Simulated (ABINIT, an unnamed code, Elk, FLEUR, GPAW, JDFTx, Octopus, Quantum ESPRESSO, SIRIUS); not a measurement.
# Li2S: 9 runs at one level of theory

```
S Li
1.0
     0.00000    2.84450    2.84450
     2.84450    0.00000    2.84450
     2.84450    2.84450    0.00000
S Li
1 2
Direct
  0.00000 0.00000 0.00000
  0.75000 0.75000 0.75000
  0.25000 0.25000 0.25000
```

Alike in all runs: task single point; functional PBE; k mesh 8 × 8 × 8; occupations fermi-dirac, width 0.05 eV; no spin polarisation; no spin-orbit coupling. Pressure is positive in compression and, in plane waves, holds the error of the finite cutoff.

```tsv
program and potentials	plane-wave cutoff (eV)	notes	band gap (eV)	pressure (GPa)
GPAW, GPAW PAW data sets (gpaw-data 1.2.1)	800	2.67 valence electrons an atom on average	3.38	0.93
Octopus, pseudodojo_pbe (PseudoDojo 0.5, PBE)	-	4 valence electrons an atom on average	3.39	-
unnamed code, all-electron LAPW, scalar-relativistic	-	-	3.39	0.36
FLEUR, all-electron, FLAPW	-	-	3.39	-
SIRIUS, PseudoDojo 0.4.1 PBE standard (scalar relativistic)	1030	4 valence electrons an atom on average	3.39	0.36
ABINIT, JTH PAW PBE v2.0	544	4 valence electrons an atom on average	3.38	0.02
JDFTx, PseudoDojo-SR-PBE-0.5-standard	1007	4 valence electrons an atom on average	3.39	0.35
Elk, all-electron APW+lo, large basis	-	-	3.39	-
Quantum ESPRESSO, SSSP 1.3 efficiency PBE	748	4 valence electrons an atom on average	3.39	0.36
```

The band gap spans 3.38 (GPAW, GPAW PAW data sets (gpaw-data 1.2.1)) to 3.39 eV (JDFTx, PseudoDojo-SR-PBE-0.5-standard), with all-electron results at 3.39. The pressure spans 0.02 (ABINIT, JTH PAW PBE v2.0) to 0.93 GPa (GPAW, GPAW PAW data sets (gpaw-data 1.2.1)), with all-electron results at 0.36. The gap is indirect and read on the mesh alone.

Differences between rows come from potentials, basis sets and numerical settings, since the functional is the same but for its coding. Runs on potential files found faulty are left out.

Cost: PBE single point in the unnamed code, 2.3 s on 2 threads. Time covers all that its run computed. The hosts were shared with other jobs. The unnamed code was a development build. Quantum ESPRESSO was version 7.5.
